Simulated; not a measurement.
Input and command of a calculation (plane waves; scalar-relativistic PAW potentials unless the input names others):

```yaml
crystal:
  lattice:
    - [0.0, 0.0, -5.2932332175]
    - [-6.5587815918, 0.0, 0.0]
    - [3.2793907959, 5.6800714763, 0.0]
  atoms:
    - { symbol: Zn, position: [0.4549693899, 0.3333333333, 0.1666666667] }
    - { symbol: Zn, position: [0.5037412962, 0.8340595689, 0.1681191379] }
    - { symbol: Zn, position: [0.5037412962, 0.3318808621, 0.6659404311] }
    - { symbol: Zn, position: [0.5037412962, 0.8340595689, 0.6659404311] }
    - { symbol: Zn, position: [1.0062660009, 0.6445974614, 0.3222987307] }
    - { symbol: Zn, position: [1.0062660009, 0.1777012693, 0.3222987307] }
    - { symbol: Zn, position: [1.0030561007, 0.6666666667, 0.8333333333] }
    - { symbol: Zn, position: [1.0062660009, 0.1777012693, 0.8554025386] }
    - { symbol: O, position: [0.1200332356, 0.8352911499, 0.1705822999] }
    - { symbol: O, position: [0.1200332356, 0.3294177001, 0.6647088501] }
    - { symbol: O, position: [0.1200332356, 0.8352911499, 0.6647088501] }
    - { symbol: O, position: [0.6223500876, 0.6578162833, 0.3289081416] }
    - { symbol: O, position: [0.6223500876, 0.1710918584, 0.3289081416] }
    - { symbol: O, position: [0.6220282381, 0.6666666667, 0.8333333333] }
    - { symbol: O, position: [0.6223500876, 0.1710918584, 0.8421837167] }
  host:
    lattice:
      - [3.2793907959, 0.0, 0.0]
      - [-1.6396953979, 2.8400357382, 0.0]
      - [0.0, 0.0, 5.2932332175]
    atoms:
      - { symbol: Zn, position: [0.6666666667, 0.3333333333, 0.5006044103] }
      - { symbol: Zn, position: [0.3333333333, 0.6666666667, 0.0006044103] }
      - { symbol: O, position: [0.6666666667, 0.3333333333, 0.8797055897] }
      - { symbol: O, position: [0.3333333333, 0.6666666667, 0.3797055897] }
basis:
  ecutwfc: 420
  xc_grid: 2
kpoints:
  mp_grid: { grid: [3, 3, 3], shift: [0.0, 0.0, 0.0] }
hamiltonian:
  xc: pbe
scf:
  max_iter: 100
output:
  forces: true
  eigenvalues: true
```

```bash
dft run input.yaml --threads 4 --pin off --max-ram 10240MiB --backend cpu --events-out ev --progress --plain --runs-dir out
```

Question: What will the program do with this input?

Answer: The program refuses it, because of no occupation method (scf.occupations: {"method": "gaussian", "width": 0.01} → not typed). With the sound run's settings it is accepted.

Abridged log:
```
Error: YAML parse error: `scf.occupations.method` is required: fixed only where the cell keeps a band gap throughout the run, explicit beside scf.occupations.values (under evaluate: without them), else a smearing such as fermi_dirac (scf.occupations.width is optional; its entry in the input reference gives the default)
```